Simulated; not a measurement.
# CaIrO3: settings compared

The command:

```bash
dft run input.yaml --threads 1 --pin off --max-ram 2560MiB --backend cpu --events-out ev --progress --plain --runs-dir out
```

The input file (plane waves):

```yaml
crystal:
  lattice:
    - [1.56040084, 4.91630058, 0.0]
    - [1.56040084, -4.91630058, 0.0]
    - [0.0, 0.0, -7.26332863]
  atoms:
    - { symbol: Ca, position: [0.25028, 0.74972, 0.013] }
    - { symbol: Ca, position: [0.74972, 0.25028, 0.513] }
    - { symbol: Ir, position: [0.0002, 0.9998, 0.761] }
    - { symbol: Ir, position: [0.9998, 0.0002, 0.261] }
    - { symbol: O, position: [0.92547, 0.07453, 0.00793] }
    - { symbol: O, position: [0.07453, 0.92547, 0.50793] }
    - { symbol: O, position: [0.62873, 0.37127, 0.80835] }
    - { symbol: O, position: [0.37127, 0.62873, 0.30835] }
    - { symbol: O, position: [0.62505, 0.37495, 0.20729] }
    - { symbol: O, position: [0.37495, 0.62505, 0.70729] }
  symmetry: { tolerance: 0.0003 }
kpoints:
  mp_grid: { grid: [6, 6, 3], shift: [0, 0, 0] }
magnetization:
  spin_polarized: false
scf:
  occupations: { method: fermi_dirac }
hamiltonian:
  pseudopotentials: { kind: paw }
  xc: pbe
basis:
  ecutwfc: 420
output:
  forces: true
  stress: true
  eigenvalues: true
```

Origin of the cell: a database entry, scaled a little.

The smearing width isn't typed, so it takes its default of 0.1 eV.

Output of this run (shortened):

```
Pseudopotentials: kind: paw
Pseudopotential: Ca, paw, valence charge 10, recommended cutoff 420 eV (normal), Ca.paw
Pseudopotential: Ir, paw, valence charge 17, recommended cutoff 420 eV (normal), Ir.paw
Pseudopotential: O, paw, valence charge 6, recommended cutoff 420 eV (normal), O.paw
Functional definition: PBE
  exchange = pbe_x(kappa = kappa, mu = beta*pi^2/3)
  correlation = pbe_c(beta = beta)
Crystal: 10 atoms, lattice volume = 111.440 Å³
Basis set: ecut = 420 eV, 2189 PW (Γ), exchange–correlation on 72×72×100 points (8 copies of the dense FFT grid, shifted against one another)
Bands: 55, of which v1, the nominal top of the filled ones, is band 45 counted from 1 (44 counted from 0)
Symmetry: 4 space group operations
Space group: Cmc21 (ITA 36), of the structure as read, at distance tolerance 1.4e-3 Å
[… 7 lines left out …]
Initial density: superposition of atomic densities (neutral atoms: chi_scale 0, normalization atom), corrected by the library's trained network
Functional: x = pbe(κ = 0.804, μ = 0.219515), c = pbe(β = 0.066725)
SCF iter   1: F=—  HF=-30910.846028 eV  Δρ=5.36e-3  dr2=2.41e-2  defer=30
SCF iter   2: F=—  HF=-30910.846930 eV  Δρ=2.33e-3  dr2=4.54e-3  defer=43
SCF iter   3: F=—  HF=-30910.847183 eV  Δρ=5.90e-4  dr2=5.35e-4  defer=43
SCF iter   4: F=—  HF=-30910.847160 eV  Δρ=2.05e-4  dr2=9.67e-5  defer=43
SCF iter   5: F=—  HF=-30910.847219 eV  Δρ=5.72e-5  dr2=6.78e-6  defer=43
SCF iter   6: F=—  HF=-30910.847219 eV  Δρ=2.04e-5  dr2=8.59e-7  defer=43
SCF iter   7: F=—  HF=-30910.847219 eV  Δρ=7.83e-6  dr2=1.37e-7  defer=43
SCF iter   8: F=-30910.847219 eV  HF=-30910.847219 eV  Δρ=2.60e-6  dr2=9.29e-9
SCF 1 converged in 8 iterations: F = -30910.847219 eV  dr2 = 9.29e-9
SCF converged after 8 iterations
Free energy (F): -30910.847219 eV
Harris-Foulkes:  -30910.847219 eV  (|F-HF|=3.86e-10)
Internal energy: -30910.649767 eV  (E = F + TS)
E sigma→0 (E₀):  -30910.748493 eV
Entropy (-TS):   -0.197451 eV (-19.745 meV/atom)
Fermi energy:    13.236939 eV
--- Per-component energies (eV) ---
  E_band       = -601.070736
  E_kinetic    = 2860.421023
  E_local      = -6341.094356  (includes V_loc(G=0)·N_el)
  E_nonlocal   = 562.589530
  E_hartree    = 2316.319602
  E_xc         = -1254.502917
  E_vxc        = -1509.547192  (∫ρ·V_xc dr)
  E_paw        = -21111.721132  (= ΣΔE_a)
  E_vpaw       = -806.094248  (= ΣTr[D̂ρ^β])
  E_aug_tail   = 0.014952  (compensation charges beyond the density's cutoff)
  E_ewald      = -7942.676470
  E_smearing   = -0.197451  (= −TS)
  Σ components = -30910.847219   (vs F -30910.847219, Δ=0.00e0)
--- Forces (eV/Å), atoms counted from 1 ---
  atom   1  Ca     0.000000    -0.124873     0.120939
  atom   2  Ca     0.000000     0.124873     0.120939
  atom   3  Ir     0.000000     0.363712     0.611126
[… 2 lines left out …]
  atom   6  O     -0.000000     0.314917    -0.501841
  atom   7  O     -0.000000     0.099759    -0.139678
  atom   8  O     -0.000000    -0.099759    -0.139678
  atom   9  O      0.000000     0.329114    -0.090547
  atom  10  O     -0.000000    -0.329114    -0.090547
  max |Σ_I F_I| component: 5.94e-7 eV/Å
--- Stress (GPa, compression-positive) ---
       12.422112      -0.000000       0.000000
       -0.000000       5.358232      -0.000000
        0.000000      -0.000000       7.550065
  P = ⅓ Tr σ = 8.4435 GPa (84.435 kbar)
```

The same input was run again with these changes:

1. `basis.ecutrho_ratio` default → 4
2. `basis.ecutwfc` 420 → "500 eV"; `scf.n_extra_bands` default → 8
3. `scf.mixing.preconditioner` default → kerker_dos
4. `scf.n_extra_bands` default → 32; `kpoints.mp_grid.grid` [6, 6, 3] → [8, 8, 4]

```json
{"run": "base", "end": "converged", "SCF iterations": "8", "P (GPa)": "8.44", "max force component (eV/Å)": "0.611", "moment (μB)": "–", "ΔE(σ→0) (meV/atom)": "0"}
{"run": "1", "end": "converged", "SCF iterations": "8", "P (GPa)": "8.44", "max force component (eV/Å)": "0.611", "moment (μB)": "–", "ΔE(σ→0) (meV/atom)": "0.00"}
{"run": "2", "end": "converged", "SCF iterations": "7", "P (GPa)": "8.45", "max force component (eV/Å)": "0.611", "moment (μB)": "–", "ΔE(σ→0) (meV/atom)": "-3.74"}
{"run": "3", "end": "converged", "SCF iterations": "10", "P (GPa)": "8.44", "max force component (eV/Å)": "0.611", "moment (μB)": "–", "ΔE(σ→0) (meV/atom)": "0.00"}
{"run": "4", "end": "converged", "SCF iterations": "8", "P (GPa)": "8.42", "max force component (eV/Å)": "0.609", "moment (μB)": "–", "ΔE(σ→0) (meV/atom)": "-0.94"}
```

Energies are compared only where functional, datasets, charge and starting cell are the same.

Caveats of the base run: no moments, though an odd count or open d shells may carry them; no spin-orbit coupling, though heavy elements are present; the k mesh is coarse if the cell is a metal.

The base run ran for 7.3 s on 1 thread of Intel(R) Xeon(R) 6975P-C (Granite Rapids), on a shared host, peak memory 0.48 GiB, from the program's own first density.
